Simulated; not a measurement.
# Polymorphs of V₃Co

These are results of DFT PBE, scalar-relativistic, plane waves, PAW, not measurements. All cells share a 420 eV cutoff and Γ-centred k meshes spaced at most 0.3 Å⁻¹ (0.19 for metals, 2π included).

Temperature and zero-point effects are left out. Only the structures computed here compete, so a lower one can exist. The k mesh leaves about 4 meV/atom of noise in metals. Magnetic atoms first started from parallel or listed moments, and other orders weren't tried. A dash marks a run without spin. The functional can misorder magnetic and non-magnetic phases.

| # | started from | space group | atoms | V (Å³/atom) | ΔE (meV/atom) | gap on mesh (eV) | net m per atom / largest site m (μB) |
| --- | --- | --- | --- | --- | --- | --- | --- |
| 1 | database cell | Pm-3n (No. 223) | 8 | 12.5 | 0 | 0.00 | - |
| 2 | BiF3 (D0_3) type | Fm-3m (No. 225) | 4 | 12.5 | 108 | 0.00 | 0.06 / 0.28 |
| 3 | Cu3Au (L1_2) type | Pm-3m (No. 221) | 4 | 12.8 | 277 | 0.00 | - |

The lowest structure: Space group Pm-3n (No. 223), cubic, a = 4.647 Å. Around V lie 2 V at 2.32 Å, 4 Co at 2.60 Å and 8 V at 2.85 Å; around Co lie 12 V at 2.60 Å. Its energy against the elements is -0.21 eV/atom. The zero of energy is the lowest elemental structures computed at the same level; no fitted shifts are applied.

Space group Pm-3n (No. 223). a = 4.647 Å, b = 4.647 Å, c = 4.647 Å, α = 90.00°, β = 90.00°, γ = 90.00°
| atom | site | symmetry | x | y | z |
| --- | --- | --- | --- | --- | --- |
| V | 6c | -4m.2 | 0.5000 | 0.2500 | 0.0000 |
| Co | 2a | m-3. | 0.5000 | 0.5000 | 0.5000 |

The second: Space group Fm-3m (No. 225), cubic, a = 5.841 Å. V on Wyckoff site b (1 atom of the primitive cell) has 8 V at 2.53 Å and 6 Co at 2.92 Å; around V on Wyckoff site c (2 atoms of the primitive cell) lie 4 Co at 2.53 Å, 4 V at 2.53 Å and 6 V at 2.92 Å; around Co lie 8 V at 2.53 Å and 6 V at 2.92 Å.

Cost: 8 of the runs behind this took 4.7 s to 1.8 min of wall time each (median 29 s), on 1 to 4 threads of various Arm Neoverse and Intel Xeon processors (where recorded). Launch command of the longest: `dft run input.yaml --threads 1 --pin off --max-ram 2560MiB --backend cpu --events-out ev --progress --plain --runs-dir out`. Some hosts were shared, and the program was a development build.
